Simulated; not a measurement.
**ScAg: equation of state**

An exercise on one series of results from a longer session: the logs are not shown, and one member is left open.

Method: DFT PBE, scalar-relativistic.

## Starting point

It takes space group Pm-3m (No. 221, cubic). Conventional cell: a = 3.412 Å, b = 3.412 Å, c = 3.412 Å, α = 90.00°, β = 90.00°, γ = 90.00°. Around Sc (site symmetry m-3m) lie 8 Ag at 2.95 Å. Around Ag (site symmetry m-3m) lie 8 Sc at 2.95 Å.

Structure file:

```
Sc Ag
1.0
     3.41200    0.00000    0.00000
     0.00000    3.41200    0.00000
     0.00000    0.00000    3.41200
Sc Ag
1 1
Direct
  0.50000 0.50000 0.50000
  0.00000 0.00000 0.00000
```

The cell is a deposited one (Crystallography Open Database entry 1509537); the temperature and pressure of the measurement aren't taken into account, and nothing was relaxed.

Atoms are numbered in the order of the input: Sc1, Ag2.

The first run:

Input file input.yaml:

```yaml
crystal:
  lattice:
    - [3.365886239, 0.0, 0.0]
    - [0.0, 3.365886239, 0.0]
    - [0.0, 0.0, 3.365886239]
  atoms:
    - { symbol: Sc, position: [0.5, 0.5, 0.5] }
    - { symbol: Ag, position: [0.0, 0.0, 0.0] }
kpoints:
  mp_grid: { grid: [12, 12, 12] }
scf:
  occupations: { method: fermi_dirac, width: 0.03 }
hamiltonian:
  xc: pbe
  pseudopotentials: { kind: all_electron, lapw: { basis_error: 0.001 } }
output:
  forces: true
  stress: true
  eigenvalues: true
```

Among the steps run: Volume × 0.96, LAPW; Volume × 0.96, PAW; Volume × 0.96, crystal datasets; Volume × 0.98, LAPW; Volume × 0.98, PAW; Volume × 1.02, LAPW; Volume × 1.02, PAW; Volume × 1.04, LAPW; Volume × 1.04, PAW; Volume × 1.04, crystal datasets.

One of the session's tables, all rows but one given; the rest of the session is left out.

It belongs to the step «Fits». 

```
          method  volume (Å³/atom)  pressure (GPa)
            LAPW            19.066            5.89
            LAPW            19.464            3.77
            LAPW            19.861            1.87
            LAPW            20.258               ?
            LAPW            20.655           -1.36
             PAW            19.066            5.89
             PAW            19.464            3.77
             PAW            19.861            1.87
             PAW            20.258            0.16
             PAW            20.655           -1.36
crystal datasets            19.066            5.90
crystal datasets            19.861            1.87
crystal datasets            20.655           -1.36
```

**Question.** Estimate the row for LAPW, 20.258.

The run gave: pressure (GPa): 0.17. In the column «pressure (GPa)» it lies between PAW, 20.258 (0.16) and LAPW, 19.861 (1.87).

Caveats from the session: Warnings in the runs' records: gradients without spin orbit, crystal datasets made.

Timing: 13 timed runs behind this (inputs of 2 atoms) took 2.7 to 12 s of wall time each (median 8.4 s), on one thread (processor not recorded). The program was a development build.
